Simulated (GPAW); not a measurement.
Runs of GPAW 26.7.0 on Te. It takes space group P3_121 (No. 152, trigonal). The conventional cell has a = 4.454 Å, b = 4.454 Å, c = 5.924 Å, α = 90.00°, β = 90.00°, γ = 120.00°. Te (site symmetry 2) has 2 Te at 2.86 Å as nearest neighbours. 

```csv
task,level,potentials or basis,spin,cell,band path,band points,eigensolver,optimizer,fmax,gap on the mesh (eV),pressure (GPa),largest force (eV/Å)
band structure,GLLB-SC,"the program's PAW data sets (release 1.2.1) made for this functional, pw",off,as given,"GMKGALHA,LM,KH",60,-,-,-,0.43,-,-
relaxation of cell and atoms,BLYP+D3,"PAW data sets generated in the run's folder for this functional, pw",off,relaxed,-,-,davidson,BFGS,0.02 eV/Å,0.98,0.0,-
relaxation of cell and atoms,PBE+D4,"GPAW PAW data sets (gpaw-data 1.2.1), pw",off,relaxed to -1 GPa,-,-,-,BFGS,0.05 eV/Å,(a),-1.1,0.03
band structure,PBE,"GPAW PAW data sets (gpaw-data 1.2.1), pw","SOC, no magnetisation",as given,"GMKGALHA,LM,KH",100,-,-,-,-,(b),0.12
```

Alike in all rows: k mesh 5 × 5 × 3; cutoff (eV) 600; smearing fermi-dirac 0.05 eV.

Question: Fill in the values left out.

Answer: (a) 0.72; (b) 1.1.

Caveats: spin-orbit coupling is left out, which moves the levels of the heavy elements (some runs); an odd mesh through Γ misses points on the zone boundary, where band edges often lie (some runs); the real-space grid changes only in steps as the cell moves (some runs); the GLLB-SC gap is the Kohn-Sham gap of the path plus the derivative discontinuity (some runs); a model potential gives levels but no total energy (some runs); spin-orbit coupling was added after a scalar SCF, so levels and gaps hold it while energy, forces, pressure and moments don't (some runs); this program's spin-orbit splittings come out too wide for heavy elements (some runs).

A k mesh can miss the band edges, and rows without SOC leave out spin-orbit coupling on Te.

Wall times with 3 atoms in the input: GLLB-SC band structure, 86 s; PBE+D4 cell relaxation, 93 s; PBE band structure, 1.7 min; BLYP+D3 cell relaxation, 2.5 min. They ran on one thread of Intel Xeon Platinum 8488C (Sapphire Rapids). Each time covers all that its run computed. The hosts were shared, so the times are rough.
